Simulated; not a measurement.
Computed with an electronic-structure code, DFT PBE, scalar-relativistic, plane waves, PAW.

Plane waves to 420 eV, a k mesh through Γ of 9×9×6 on the computed 4-atom cell and Gaussian smearing (0.02 eV); no spin polarisation.

Structure with the computed forces (eV/Å) in the last three columns:

```xyz
4
Lattice="3.3879 -0.0054 -0.0231 -1.6986 3.0074 -0.0049 -0.0370 -0.0304 5.3748" Properties=species:S:1:pos:R:3:forces:R:3 pbc="T T T" pressure_GPa=0.64
Zn    0.1390    2.0257   -0.3215   -3.8680    2.1600    1.4150
Zn    1.7250    1.0893    2.7216   -2.1170   -0.9220   -0.2500
O    -0.0990    1.7254    2.1774    2.1900    1.1760   -0.3420
O     1.5482    1.1098    4.8487    3.7940   -2.4150   -0.8230
```

Stress tensor (GPa, compression positive):

```
13.10 -5.41 -4.90
-5.41 -6.50  0.48
-4.90  0.48 -4.69
```

Timing: the PBE single point behind this (4 atoms in its input) took 44 s of wall time on one thread (processor not recorded). The program was a development build.
